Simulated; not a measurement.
Predict the output of the script below (the DFT code, driven from Python).

`run_restart.py`
```python
import dft as az
from ase import Atoms

atoms = Atoms(
    ["Pd", "Pt", "Au"],
    scaled_positions=[
        (0.0, 0.0, 0.337955),
        (2 / 3, 1 / 3, 0.659091),
        (1 / 3, 2 / 3, 0.002954),
    ],
    cell=[
        (2.849518, 0.0, 0.0),
        (-1.424759, 2.467755, 0.0),
        (0.0, 0.0, 6.986381),
    ],
    pbc=True,
)
crystal = az.Crystal.from_ase(atoms)

setup = (
    crystal.calculation()
    .functional("r2scan")
    .kpoints(mesh=(8, 8, 3), center="gamma")
    .occupations("Fermi-Dirac")
    .forces()
    .checkpoint(write="ground.run")
)
with az.exiting_at_sigterm():
    done = setup.run(threads=1, backend="cpu", resume=True)
print("returned:", type(done).__name__)
print(f"F = {done.report['free_energy_ev']:.5f} eV, {done.report['n_iterations']} iterations")
```

Output of `python run_restart.py`:
```text
DeckWarning: basis.ecutwfc = 500 eV, auto-derived from the records' recommended cutoffs: set by Pd (their level for a meta-GGA)
returned: RunOutcome
F = -32686.08230 eV, 10 iterations
```
(Warnings from the package without file and line.)

Running `python run_restart.py` prints:
```text
DeckWarning: basis.ecutwfc = 500 eV, auto-derived from the records' recommended cutoffs: set by Pd (their level for a meta-GGA)
returned: CompletedStep
F = -32686.08230 eV, 10 iterations
```
(Warnings from the package without file and line.)

Caveats:
- Absolute energies stand on the zero of these potentials, so only differences at equal settings mean something. A total without «per atom» is that of the cell as typed.
- No spin polarisation was allowed.
- For a metal this k-point mesh is coarse: on a finer one energies can move by several to tens of meV an atom and pressures by half a GPa or more, differences at one mesh by less.
- Spin-orbit coupling, which matters for elements this heavy, is left out.
- This cell is a computed structure, which may not be the phase found in nature.
- Run time: 11 s on 1 thread of Arm Neoverse V1, on a shared host, peak memory 0.53 GiB.

(Lines on the test bed's own set-up are left out of the output.)
